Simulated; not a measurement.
MnI2:

```xyz
3
Lattice="4.1600 0.0000 0.0000 -2.0800 3.6027 0.0000 0.0000 0.0000 6.8200" Properties=species:S:1:pos:R:3 pbc="T T T"
I     2.0800    1.2009    5.1150
I     0.0000    2.4018    1.7050
Mn    0.0000    0.0000    0.0000
```

Base run:

```yaml
Program: an electronic-structure code
Functional: PBEsol
Potentials_or_basis: all-electron LAPW, scalar-relativistic
Cutoff: 190 eV (chosen from the basis error)
Basis_error_allowed: 0.002 eV/atom
k_mesh: 7 × 7 × 4
Occupations: fermi-dirac, width 0.05 eV
Spin: collinear spin, ferromagnetic start
Starting_moments: "[0.0, 0.0, 4.0] μB"
```

Its results: band gap on the k mesh 1.12 eV, indirect (least direct gap 1.26 eV); pressure -2.5 GPa; net moment 5.00 μB per cell; site moments I +0.12; Mn +4.57 μB; largest force 0.532 eV/Å.

Question: The run is repeated on the same cell with these changes: hubbard terms from none to Mn d U = 4 eV. What comes out?

Answer: Band gap on the k mesh 2.70 eV, indirect (least direct gap 2.86 eV); pressure -1.1 GPa; net moment 5.00 μB per cell; site moments I +0.05; Mn +4.74 μB; largest force 0.310 eV/Å.

The U term pushes filled and empty states of the shell apart.

Caveats: spin-orbit coupling is left out, which moves the levels of the heavy elements; an odd mesh through Γ misses points on the zone boundary, where band edges often lie; the cell's inner coordinates are idealised or old, which leaves forces on the atoms; this functional lacks dispersion, which binds the layers, so the pressure and a relaxed spacing across them are unreliable; the density of states is complete only up to the lowest level of the last band computed; the magnetic state may not be the lowest (some runs); U is the effective U less J, on atomic orbitals that reach past the spheres (some runs).

Of two timed runs behind this (inputs of 3 atoms), the shorter took 12 s of wall time and the longer 14 s, on 4 threads of Intel Xeon Platinum 8259CL (Skylake/Cascade Lake). Launch command: `dft run input.yaml --threads 4 --pin off --max-ram 12288MiB --backend cpu --events-out ev --progress --plain --runs-dir out`. The hosts were shared with other jobs. The program was a development build.
